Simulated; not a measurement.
# WSe2: from supercell energies to defect levels (Fe on the W site)

Level of theory: DFT PBE+D3(BJ), scalar-relativistic, plane waves, PAW. Run with 420 eV cutoff, 2×2×2 k-mesh, Gaussian smearing of 0.01 eV, collinear spin.

Host crystal, relaxed:

```
W Se
1.0
     3.27904    0.00000    0.00000
    -1.63952    2.83973    0.00000
     0.00000    0.00000   12.79282
W Se
2 4
Direct
  0.66667 0.33333 0.25002
  0.33333 0.66667 0.74998
  0.33333 0.66667 0.38168
  0.66667 0.33333 0.88164
  0.33333 0.66667 0.11836
  0.66667 0.33333 0.61832
```

The Fe on the W site was set at (0.667, 0.333, 0.250) of the host cell, in a supercell of 42 sites (834 Å³), relaxed at fixed cell in each charge q. The host's Kohn–Sham gap is 0.87 eV and its static dielectric constant 13.2 (mean). For each charge: the supercell's free energy over the neutral one with q electrons exchanged at the valence band top, F(q) − F(0) + qE_v; the image-charge term; and the term that aligns the potential far from the defect with the host's.

Spin-orbit coupling is left out, which matters for the bands and energies of heavy elements.

| q | F(q) − F(0) + qE_v (eV) | image charge (eV) | alignment (eV) |
| --- | --- | --- | --- |
| +1 | -0.089 | 0.127 | -0.345 |
| 0 | 0.000 | 0.000 | 0.000 |
| -1 | 0.452 | 0.127 | 0.269 |

Q: Add the terms and find the levels between neighbouring charges, ε(q/q′) = [A(q′) − A(q)]/(q − q′), with and without the two corrections.

A: A(q): -0.308 eV for +1, 0.000 eV for 0, 0.849 eV for -1.
```json
{"level": "(+1/0)", "corrected (eV over E_v)": "0.31", "uncorrected (eV)": "0.09"}
{"level": "(0/-1)", "corrected (eV over E_v)": "0.85", "uncorrected (eV)": "0.45"}
```

As a check, a point charge in a simple cubic cell of this volume has q²αe²/(2εL) = 0.164 q² eV (e² = 14.40 eV Å, α = 2.837, L = 9.41 Å); the shape of the real cell and the anisotropy of ε can change it somewhat. The term grows as q², so it pushes donor levels down and acceptor levels up. The program doubts the alignment for q = +1, so levels beside it are uncertain by about that term.

Q: Which of these charges is lowest with the Fermi level at the valence band top, at mid-gap and at the conduction band bottom?

A: The line A(q) + qE_F that lies lowest gives the charge: +1 at E_F = 0.00 eV, 0 at E_F = 0.44 eV, -1 at E_F = 0.87 eV. In charge +1 the cell has partly filled levels, from a carrier spread over the host's bands, a defect level that the small cell broadens into a band, or a degenerate defect level that the symmetric start can't split, so the levels beside it are doubtful. Without the alignment that the program doubts, the level (+1/0) would lie at -0.04 eV, outside the gap, so these runs don't decide whether the defect changes charge there. Charges beyond those computed could lie lower near the band edges.

Q: The neutral defect forms at 2.13 eV with atoms taken from and returned to the elements. What are the formation energies at those three Fermi levels, and what share of sites would hold the defect at 1200 K with E_F at mid-gap, if the host still stood at that temperature?

A: E_f = E_f(0) + A(q) + qE_F = 1.83, 2.13, 2.11 eV. In the dilute limit the share is exp(−E_f/k_BT) = exp(−2.135/0.1034) = 1.1×10⁻⁹, leaving out degeneracy and vibrational entropy. Both elements stand at their elemental potentials, a limit that the host or competing compounds often put out of reach. The small cell and the narrow Kohn–Sham gap leave errors of tenths of an eV or more, which change the share by orders of magnitude.

Among the computed charges, the neutral state is lowest at mid-gap with or without the corrections, though only barely without them. The acceptor level moves from 0.45 to 0.85 eV because both corrections raise it, whereas they oppose each other for the donor level. With the acceptor level so close to the conduction band, the preference for the negative charge there is not firm, and neither shallow doping nor deep trapping is established.

Iron has two more valence electrons than the tungsten it replaces, and its compact 3d orbitals overlap less with selenium p states than tungsten 5d orbitals do. The extra electrons therefore probably occupy weakly split, iron-centred d states, which could both give up and take electrons. Weaker metal–selenium bonding probably also contributes to the neutral formation energy of 2.13 eV, which suggests scarce equilibrium incorporation under the chosen conditions. Selenium-rich growth would make tungsten easier to replace, but competing iron selenides would limit the gain by lowering the iron chemical potential.

Wall-clock times with 42 atoms in the input, where recorded: PBE+D3(BJ) single point, 11 s; PBE+D3(BJ) relaxation (3 runs), 4.6 to 5.6 min each. They ran on 4 threads of Intel Xeon 6975P-C (Granite Rapids). Launch command: `dft run input.yaml --threads 4 --pin off --max-ram 10240MiB --backend cpu --events-out ev --progress --plain --runs-dir out`. The times give a sense of scale, and aren't a controlled comparison. The machines were shared with other jobs. The program was a development build.
